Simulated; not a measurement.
## Relaxing Ge2Pt

Level of theory: DFT PBE, scalar-relativistic, plane waves, PAW. Cutoff 420 eV, Γ-centred k mesh, Gaussian smearing, no spin polarisation in the final step.

The start is a database structure of Ge2Pt, space group Pnnm (No. 58).

```yaml
crystal:
  lattice:
    - [5.77900, 0.00000, 0.00000]
    - [0.00000, 6.19700, 0.00000]
    - [0.00000, 0.00000, 2.91400]
  atoms:
    - { symbol: Ge, position: [0.17000, 0.62500, 0.00000] }
    - { symbol: Ge, position: [0.83000, 0.37500, 0.00000] }
    - { symbol: Ge, position: [0.33000, 0.12500, 0.50000] }
    - { symbol: Ge, position: [0.67000, 0.87500, 0.50000] }
    - { symbol: Pt, position: [0.00000, 0.00000, 0.00000] }
    - { symbol: Pt, position: [0.50000, 0.50000, 0.50000] }
```

Steps on the 4×4×6 mesh (6 atoms). 4 of 5 steps are shown, and the free energy counts from the last. Trial steps that were taken back and renewals of the plane-wave basis can be among the rows.

| step | ΔF (meV/atom) | V (Å³/atom) | P (GPa) | largest force component (eV/Å) |
| --- | --- | --- | --- | --- |
| 1 | 17.8 | 17.39 | 6.30 | 0.370 |
| 2 | 4.2 | 18.63 | -2.40 | 0.210 |
| 3 | 0.4 | 18.30 | -0.26 | 0.047 |
| 5 | 0.0 | 18.26 | 0.06 | 0.015 |

A final relaxation ran on a 6×6×12 mesh. The relaxed crystal, Pnnm (No. 58):

```
Ge Pt
1.0
     5.82423    0.00000    0.00000
     0.00000    6.27244    0.00000
     0.00000    0.00000    2.99890
Ge Pt
4 2
Direct
  0.16932 0.62767 0.00000
  0.83068 0.37233 0.00000
  0.33068 0.12767 0.50000
  0.66932 0.87233 0.50000
  0.00000 0.00000 0.00000
  0.50000 0.50000 0.50000
```

```
Volume per atom          : 18.26 Å³
Density                  : 10.32 g/cm³
Energy over the elements : -0.34 eV/atom
Gap on the 6×6×12 mesh   : 0 eV (a metal)
```

Formation energies are uncorrected and refer to the elements' standard structures at the same level.

The final run used a 6×6×12 mesh on its 6-atom cell and 0.10 eV smearing. The k mesh leaves about 4 meV/atom of noise in metals. Spin–orbit coupling is left out.

Symmetry constrained the relaxation, so the result can be a saddle point.

Timing: 5 timed runs behind this took 1.4 s to 3.6 min of wall time each (median 13 s), on one thread (processor not recorded). For example: PBE single point, 13 s; PBE cell relaxation (2 runs), 70 s to 3.6 min each. This isn't a like-for-like benchmark. The program was a development build.
